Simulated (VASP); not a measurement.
# Ga2AsP (R3m) in VASP: notebook

Runs on Ga2AsP. Level: PBEsol. Tasks: single point.

Everything below comes from runs of VASP 6.6.1. Logs are shortened: lines on timing, memory, paths and dates and some standing lists are left out, and cuts for length are marked.

## Step 1: The structure

It takes space group R3m (No. 160, trigonal). Conventional cell: a = 3.930 Å, b = 3.930 Å, c = 19.252 Å, α = 90.00°, β = 90.00°, γ = 120.00°. As (site symmetry 3m) has 4 Ga at 2.42 to 2.45 Å as nearest neighbours. Around Ga (site symmetry 3m) lie 1 P at 2.36 Å and 3 As at 2.42 Å. Ga (site symmetry 3m) has 3 P at 2.39 Å and 1 As at 2.45 Å as nearest neighbours. P (site symmetry 3m) is surrounded by 4 Ga at 2.36 to 2.39 Å.

The cell comes from a database or a generator and needn't be the stable form of this composition.

## Step 2: Single point, PBEsol

File INCAR:

```
SYSTEM = Ga2AsP
PREC     = Accurate       ! precision mode
ENCUT    = 340            ! plane-wave cutoff, eV
EDIFF    = 1E-6           ! SCF threshold, eV
ISMEAR   = 0              ! smearing method
SIGMA    = 0.05           ! smearing width, eV
LREAL    = .FALSE.        ! projectors in reciprocal space
LASPH    = .TRUE.         ! aspherical terms in the spheres
NELM     = 100            ! most SCF steps
ALGO     = Normal         ! electronic algorithm
ISIF     = 2              ! what is computed and relaxed
LWAVE    = .FALSE.        ! write WAVECAR
LCHARG   = .FALSE.        ! write CHGCAR
GGA      = PS             ! functional
ADDGRID  = .FALSE.
```

File KPOINTS:

```
regular mesh
0
G
  4 4 4
  0 0 0
```

File POSCAR:

```
Ga2AsP
1.0
    1.9651094380      1.1345564630      6.4172648725
   -1.9651094380      1.1345564630      6.4172648725
    0.0000000000     -2.2691129260      6.4172648725
As Ga P
1 2 1
Direct
    0.8878140000      0.8587490000      0.8719230000
    0.5139120000      0.4620610000      0.5269520000
    0.0102050000      0.0016220000      0.0001780000
    0.3712030000      0.3707640000      0.3937200000
```

Potentials or basis: VASP PAW PBE potentials, release 64 (As, Ga_d, P).

Started as:

```sh
> cat potpaw_PBE.64/As/POTCAR potpaw_PBE.64/Ga_d/POTCAR potpaw_PBE.64/P/POTCAR > POTCAR
> mpirun -np 1 vasp_std > vasp.out
```

OUTCAR:

```text
SYSTEM = Ga2AsP
   PREC = Accurate
   ENCUT = 340
   EDIFF = 1E-6
   ISMEAR = 0
   LREAL = .FALSE.
   LASPH = .TRUE.
   NELM = 100
   ISIF = 2
   GGA = PS

 Found     36 irreducible k-points:

 Following reciprocal coordinates:
            Coordinates               Weight
  0.000000  0.000000  0.000000      1.000000
  0.250000  0.000000 -0.000000      2.000000
  0.000000  0.250000 -0.000000      2.000000
 -0.000000 -0.000000  0.250000      2.000000
  0.500000  0.000000 -0.000000      1.000000
  0.000000  0.500000 -0.000000      1.000000
   k-points           NKPTS =     36   k-points in BZ     NKDIM =     36   number of bands    NBANDS=     22
   number of dos      NEDOS =    301   number of ions     NIONS =      4
   total plane-waves  NPLWV =  74088
   dimension x,y,z NGX =    42 NGY =   42 NGZ =   42
   dimension x,y,z NGXF=    84 NGYF=   84 NGZF=   84
   ions per type =               1   2   1
   NGX,Y,Z   is equivalent  to a cutoff of  10.26, 10.26, 10.26 a.u.
   NGXF,Y,Z  is equivalent  to a cutoff of  20.52, 20.52, 20.52 a.u.
 SYSTEM =  Ga2AsP
   PREC   = accura    normal or accurate (medium, high low for compatibility)
   ISTART =      0    job   : 0-new  1-cont  2-samecut
   ICHARG =      2    charge: 1-file 2-atom 10-const
   ISPIN  =      1    spin polarized calculation?
   LNONCOLLINEAR =      F non collinear calculations
   LSORBIT =      F    spin-orbit coupling
   LASPH  =      T    aspherical Exc in radial PAW
   ENCUT  =  340.0 eV  24.99 Ry    5.00 a.u.  10.23 10.23 10.23*2*pi/ulx,y,z
   NELM   =    100;   NELMIN=  2; NELMDL= -5     # of ELM steps
   EDIFF  = 0.1E-05   stopping-criterion for ELM
   LREAL  =      F    real-space projection
   EDIFFG = 0.1E-04   stopping-criterion for IOM
   NSW    =      0    number of steps for IOM
   IBRION =     -1    ionic relax: 0-MD 1-quasi-New 2-CG
   NFREE  =      0    steps in history (QN), initial steepest desc. (CG)
   ISIF   =      2    stress and relaxation
   ISYM   =      2    0-nonsym 1-usesym 2-fastsym
   POTIM  = 0.5000    time-step for ionic-motion
   TEBEG  =    0.0;   TEEND  =   0.0 temperature during run
   PSTRESS=    0.0 pullay stress
   NELECT =      36.0000    total number of electrons
   NUPDOWN=      -1.0000    fix difference up-down
   EMIN   =  10.00;   EMAX   =-10.00  energy-range for DOS
   EFERMI =   0.00;   METHOD = LEGACY
   ISMEAR =     0;   SIGMA  =   0.05  broadening in eV -4-tet -1-fermi 0-gaus
   EFERMI_NEDOS =   21; number of points for ismear=-14 and -15
   IALGO  =     38    algorithm
   IMIX   =      4    mixing-type and parameters
     AMIX     =   0.40;   BMIX     =  1.00
     AMIX_MAG =   1.60;   BMIX_MAG =  1.00
  volume/ion in A,a.u.               =      21.46       144.83
  Fermi-wavevector in a.u.,A,eV,Ry     =   1.225381  2.315633 20.429929  1.501557
  Thomas-Fermi vector in A             =   2.360421
   LORBIT       =      0    0 simple, 1 ext, 2 COOP (PROOUT), +10 PAW based schemes
   GGA     = PS    functional components
   LHFCALC =     F    Hartree Fock is set to
   AEXX    =    0.0000 exact exchange contribution
   IVDW    =     0    specifies the selected vdW correction
   LEPSILON=     F    determine dielectric tensor
   LRPA    =     F    only Hartree local field effects (RPA)
 non-spin polarized calculation
 Gauss-broadening in eV      SIGMA  =   0.05
  energy-cutoff  :      340.00
  volume of cell :       85.84
 maximum number of plane-waves:      1232
 NGX is ok and might be reduce to    42
   NGX = 21   NGY = 21   NGZ = 21

 number of electron      35.9999999 magnetization

 Free energy of the ion-electron system (eV)
  ---------------------------------------------------
  ext. energy  EPLUGINS =         0.00000000
  ---------------------------------------------------
  free energy    TOTEN  =       -18.66786687 eV

  energy without entropy =      -18.66786687  energy(sigma->0) =      -18.66786687

 E-fermi :   4.5464     XC(G=0):  -9.8710

 val. band max:        4.2857531611   @ k =   0.0000   0.0000   0.0000
 cond. band min:       5.2178170386   @ k =   0.0000   0.0000   0.0000
 fundamental gap:      0.9320638775
 Fermi energy:         4.5464079410

 k-point     1 :       0.0000    0.0000    0.0000
  band No.  band energies     occupation
      1     -10.6452      2.00000
      2     -10.5726      2.00000
      3     -10.5520      2.00000
      4     -10.5036      2.00000
      5     -10.4888      2.00000
      6     -10.4797      2.00000
      7     -10.4612      2.00000
      8     -10.4542      2.00000
      9     -10.4072      2.00000
     10     -10.4011      2.00000
     11      -8.5127      2.00000
     12      -6.5213      2.00000
     13      -2.3878      2.00000
     14       2.8812      2.00000
     15       3.0173      2.00000
     16       4.0147      2.00000
     17       4.2800      2.00000
     18       4.2858      2.00000
     19       5.2178      0.00000
     20       5.3325      0.00000
     21       7.8033      0.00000
     22       7.8612      0.00000

 k-point     2 :       0.2500    0.0000   -0.0000
  band No.  band energies     occupation
      1     -10.6562      2.00000
      2     -10.5817      2.00000
      3     -10.5421      2.00000
      4     -10.5048      2.00000
      5     -10.4837      2.00000
      6     -10.4761      2.00000
      7     -10.4598      2.00000
      8     -10.4541      2.00000
      9     -10.4135      2.00000
     10     -10.3986      2.00000
     11      -7.8305      2.00000
     12      -6.1011      2.00000
     13      -2.1129      2.00000
     14       0.3999      2.00000
     15       0.6779      2.00000
     16       2.3402      2.00000
     17       2.9678      2.00000
     18       3.1380      2.00000
     19       6.4832      0.00000
     20       6.8143      0.00000
     21       7.6952      0.00000
     22       9.4039      0.00000

 k-point     3 :       0.0000    0.2500   -0.0000
  band No.  band energies     occupation
      1     -10.6573      2.00000
      2     -10.5846      2.00000
      3     -10.5326      2.00000
      4     -10.5046      2.00000
      5     -10.4856      2.00000
      6     -10.4764      2.00000
      7     -10.4613      2.00000
      8     -10.4519      2.00000
      9     -10.4137      2.00000
     10     -10.3987      2.00000
     11      -7.8241      2.00000
     12      -6.0851      2.00000
     13      -2.1544      2.00000
     14       0.2983      2.00000
     15       0.6196      2.00000
     16       2.4020      2.00000
     17       3.0576      2.00000
     18       3.1406      2.00000
     19       6.5495      0.00000
     20       6.9486      0.00000
     21       7.6570      0.00000
     22       9.4613      0.00000

 k-point     4 :      -0.0000   -0.0000    0.2500
  band No.  band energies     occupation
      1     -10.6594      2.00000
      2     -10.5756      2.00000
      3     -10.5525      2.00000
      4     -10.5058      2.00000
      5     -10.4868      2.00000
      6     -10.4707      2.00000
      7     -10.4629      2.00000
      8     -10.4475      2.00000
      9     -10.4085      2.00000
     10     -10.4035      2.00000
     11      -7.8376      2.00000
     12      -6.0887      2.00000
     13      -2.1127      2.00000
     14       0.4014      2.00000
     15       0.6962      2.00000
     16       2.3205      2.00000
     17       2.9454      2.00000
     18       3.1447      2.00000
     19       6.5166      0.00000
     20       6.8237      0.00000
     21       7.6972      0.00000
     22       9.5208      0.00000

 k-point     5 :       0.5000    0.0000   -0.0000
  band No.  band energies     occupation
      1     -10.6762      2.00000
      2     -10.5959      2.00000
      3     -10.5254      2.00000
      4     -10.5046      2.00000
      5     -10.4881      2.00000
      6     -10.4680      2.00000
      7     -10.4527      2.00000
      8     -10.4500      2.00000
      9     -10.4190      2.00000
     10     -10.3912      2.00000
     11      -6.4692      2.00000
     12      -6.0193      2.00000
     13      -2.2785      2.00000
     14      -1.8854      2.00000
     15       0.9225      2.00000
     16       1.0145      2.00000
     17       1.9411      2.00000
     18       2.1869      2.00000
     19       6.1578      0.00000
     20       6.4038      0.00000
     21       8.6611      0.00000
     22       9.2033      0.00000

 k-point     6 :       0.0000    0.5000   -0.0000
  band No.  band energies     occupation
      1     -10.6786      2.00000
      2     -10.5949      2.00000
      3     -10.5140      2.00000
      4     -10.5048      2.00000
      5     -10.4913      2.00000
      6     -10.4687      2.00000
      7     -10.4521      2.00000
      8     -10.4483      2.00000
      9     -10.4192      2.00000
     10     -10.3915      2.00000
     11      -6.4116      2.00000
     12      -6.0069      2.00000
     13      -2.4336      2.00000
     14      -1.9814      2.00000
     15       0.8696      2.00000
     16       1.0891      2.00000
     17       1.9807      2.00000
     18       2.2463      2.00000
     19       6.2477      0.00000
     20       6.5525      0.00000
     21       8.7324      0.00000
     22       8.9761      0.00000

 [... further k-points ...]

------------------------ aborting loop because EDIFF is reached ----------------------------------------

  FORCE on cell =-STRESS in cart. coord.  units (eV):
  Direction    XX          YY          ZZ          XY          YZ          ZX
  --------------------------------------------------------------------------------------
  -------------------------------------------------------------------------------------
  Total        1.1562294      0.2430179     -0.9915340     -0.5034164     -0.1992450      0.3712794
  in kB       21.5794569      4.5355994    -18.5056396     -9.3955862     -3.7186377      6.9294281
  external PRESSURE =       2.5364722 kB  Pullay stress =       0.0000000 kB

 VOLUME and BASIS-vectors are now :
 -----------------------------------------------------------------------------
  energy-cutoff  :      340.00
  volume of cell :       85.84
      direct lattice vectors                 reciprocal lattice vectors
     1.965109438  1.134556463  6.417264872     0.254438756  0.146900284  0.051943209
    -1.965109438  1.134556463  6.417264872    -0.254438756  0.146900284  0.051943209
     0.000000000 -2.269112926  6.417264872     0.000000000 -0.293800568  0.051943209

 POSITION                                       TOTAL-FORCE (eV/Angst)
 -----------------------------------------------------------------------------------
      0.05712      0.00308     16.80352         0.579629     -0.952902      1.085543
      0.10189     -0.08842      9.64467        -0.647566      0.944058     -0.597969
      0.01687      0.01301      0.07704        -0.106761     -0.544907     -0.146207
      0.00086     -0.05159      7.28800         0.174699      0.553750     -0.341366
 -----------------------------------------------------------------------------------
    total drift:                                0.000008     -0.000179     -0.000233

  FREE ENERGIE OF THE ION-ELECTRON SYSTEM (eV)
  ---------------------------------------------------
  free  energy   TOTEN  =       -18.6678668733 eV

  energy  without entropy=      -18.6678668733  energy(sigma->0) =      -18.66786687
```

Run time: 3.8 min. Hardware: 1 thread of AMD EPYC, shared host; peak memory 0.23 GiB.

These settings aren't checked as converged: the numbers below hold their error.

Results:

```yaml
Free_energy: -18.6679 eV
Pressure: 0.3 GPa
Largest_force: 1.556 eV/Å
Band_gap_on_the_k_mesh: 0.93 eV, direct
```

Caveat: the k mesh is coarse (spacing up to 0.47 Å⁻¹), so the values aren't converged; the cutoff is under 1.25 times the usual one of these potentials, so pressure, stress and relaxed cells hold a basis-set (Pulay) error; the PAW data sets were made with another functional, which shifts forces and pressure a little.

## Step 3: Single point, PBEsol

INCAR, as its differences from that of step 2:

```diff
@@ -2,3 +2,3 @@
 PREC     = Accurate       ! precision mode
-ENCUT    = 340            ! plane-wave cutoff, eV
+ENCUT    = 650            ! plane-wave cutoff, eV
 EDIFF    = 1E-6           ! SCF threshold, eV
```

File KPOINTS:

```
regular mesh
0
G
  3 3 3
  0 0 0
```

File POSCAR:

```
Ga2AsP
1.0
    1.9651094380      1.1345564630      6.4172648725
   -1.9651094380      1.1345564630      6.4172648725
    0.0000000000     -2.2691129260      6.4172648725
As Ga P
1 2 1
Direct
    0.8750665300      0.8750665300      0.8750665300
    0.4975089600      0.4975089600      0.4975089600
    0.0024443000      0.0024443000      0.0024443000
    0.3749802200      0.3749802200      0.3749802200
```

Potentials or basis: VASP PAW PBE potentials, release 64 (As, Ga_d, P).

Started as:

```sh
> cat potpaw_PBE.64/As/POTCAR potpaw_PBE.64/Ga_d/POTCAR potpaw_PBE.64/P/POTCAR > POTCAR
> mpirun -np 1 vasp_std > vasp.out
```

Run time: 2.2 min. Hardware: 1 thread of AMD EPYC, shared host; peak memory 0.42 GiB.

These settings aren't checked as converged: the numbers below hold their error.

Results:

- Free energy: -18.3956 eV
- Pressure: 0.3 GPa
- Largest force: 0.072 eV/Å
- Band gap on the k mesh: 0.91 eV, direct

Caveat: the k mesh is coarse (spacing up to 0.62 Å⁻¹), so the values aren't converged; the PAW data sets were made with another functional, which shifts forces and pressure a little; an odd mesh through Γ misses points on the zone boundary, where band edges often lie.

## Step 4: Single point, PBEsol

INCAR is that of step 3.

KPOINTS is that of step 3.

File POSCAR:

```
Ga2AsP
1.0
    1.9651094380      1.1345564630      6.4172648725
   -1.9651094380      1.1345564630      6.4172648725
    0.0000000000     -2.2691129260      6.4172648725
As Ga P
1 2 1
Direct
    0.8878140000      0.8587490000      0.8719230000
    0.5139120000      0.4620610000      0.5269520000
    0.0102050000      0.0016220000      0.0001780000
    0.3712030000      0.3707640000      0.3937200000
```

Started as:

```sh
> cat potpaw_PBE.64/As/POTCAR potpaw_PBE.64/Ga_d/POTCAR potpaw_PBE.64/P/POTCAR > POTCAR
> mpirun -np 1 vasp_std > vasp.out
```

Run time: 3.9 min. Hardware: 1 thread of AMD EPYC, shared host; peak memory 0.43 GiB.

The run converged, but some of its settings lie outside the range that counts as converged, so its numbers aren't taken as properties of the crystal.

Results:

- Free energy: -18.2575 eV
- Pressure: 0.9 GPa
- Largest force: 1.580 eV/Å
- Band gap on the k mesh: 0.92 eV, direct

Caveat: the k mesh is coarse (spacing up to 0.62 Å⁻¹), so the values aren't converged; the PAW data sets were made with another functional, which shifts forces and pressure a little; an odd mesh through Γ misses points on the zone boundary, where band edges often lie.

## Step 5: Single point, PBEsol

INCAR, as its differences from that of step 4:

```diff
@@ -2,3 +2,3 @@
 PREC     = Accurate       ! precision mode
-ENCUT    = 650            ! plane-wave cutoff, eV
+ENCUT    = 400            ! plane-wave cutoff, eV
 EDIFF    = 1E-6           ! SCF threshold, eV
```

File KPOINTS:

```
regular mesh
0
G
  4 4 4
  0 0 0
```

File POSCAR:

```
Ga2AsP
1.0
    1.9651094380      1.1345564630      6.4172648725
   -1.9651094380      1.1345564630      6.4172648725
    0.0000000000     -2.2691129260      6.4172648725
As Ga P
1 2 1
Direct
    0.8750665300      0.8750665300      0.8750665300
    0.4975089600      0.4975089600      0.4975089600
    0.0024443000      0.0024443000      0.0024443000
    0.3749802200      0.3749802200      0.3749802200
```

Started as:

```sh
> cat potpaw_PBE.64/As/POTCAR potpaw_PBE.64/Ga_d/POTCAR potpaw_PBE.64/P/POTCAR > POTCAR
> mpirun -np 1 vasp_std > vasp.out
```

Wall time 2.5 min (1 thread of AMD EPYC, shared host); peak memory 0.28 GiB.

The run converged, but some of its settings lie outside the range that counts as converged, so its numbers aren't taken as properties of the crystal.

Results:

| Property | Result |
| --- | --- |
| Free energy | -18.8016 eV |
| Pressure | -0.4 GPa |
| Largest force | 0.032 eV/Å |
| Band gap on the k mesh | 0.92 eV, direct |

Caveat: the k mesh is coarse (spacing up to 0.47 Å⁻¹), so the values aren't converged; the PAW data sets were made with another functional, which shifts forces and pressure a little.
